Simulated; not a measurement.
Density of states of ScCu (Pm-3m, a = 3.209 Å, b = 3.209 Å, c = 3.209 Å, α = 90.00°, β = 90.00°, γ = 90.00°), in states per eV and primitive cell, averaged over bins of 0.5 eV. All numbers below come from DFT PBEsol, scalar-relativistic, plane waves, PAW.

Plane waves to 420 eV, a k mesh through Γ of 14×14×14 on the computed 2-atom cell and Gaussian smearing (0.10 eV); no spin polarisation.

The cell is relaxed at this level. The states (both spins) are summed by tetrahedra on a 21×21×21 mesh at the self-consistent density. Energies are bin centres; the table starts no lower than −8 eV and ends at 6 eV, or lower where the solved bands end.

It is a metal at this level.

```
E − E_F (eV) total Sc 3d Cu 3d Sc 4s Cu 4s
       -7.00   0.09   0.00   0.00   0.04   0.04
       -6.50   0.17   0.00   0.00   0.09   0.07
       -6.00   0.24   0.01   0.00   0.11   0.11
       -5.50   0.33   0.01   0.01   0.14   0.15
       -5.00   0.47   0.04   0.05   0.16   0.21
       -4.50   1.16   0.19   0.36   0.16   0.43
       -4.00   2.29   0.34   1.59   0.11   0.23
       -3.50   9.29   0.60   8.40   0.15   0.09
       -3.00   7.80   0.27   7.26   0.10   0.13
       -2.50   1.25   0.17   0.77   0.12   0.17
       -2.00   1.09   0.31   0.46   0.05   0.24
       -1.50   0.53   0.22   0.10   0.11   0.06
       -1.00   1.18   0.67   0.12   0.19   0.06
       -0.50   1.46   0.83   0.15   0.20   0.05
        0.00   1.30   0.82   0.11   0.06   0.04
        0.50   3.15   2.53   0.21   0.01   0.04
        1.00   0.77   0.65   0.03   0.00   0.02
        1.50   2.33   2.08   0.07   0.05   0.03
        2.00   2.30   2.03   0.05   0.09   0.03
        2.50   2.29   1.96   0.08   0.10   0.03
        3.00   3.30   2.90   0.11   0.08   0.03
        3.50   0.73   0.51   0.02   0.05   0.03
        4.00   0.49   0.30   0.00   0.04   0.05
```

The columns after the total are the main Löwdin projections on the occupied valence shells of the potentials; 2 others are left out. The rest of the total lies in those, in shells that are empty in the free atom, which aren't projected, and between the atoms.

Cost: 1 run of about 0.29 core-minutes, on Arm Neoverse V2 (shared hosts).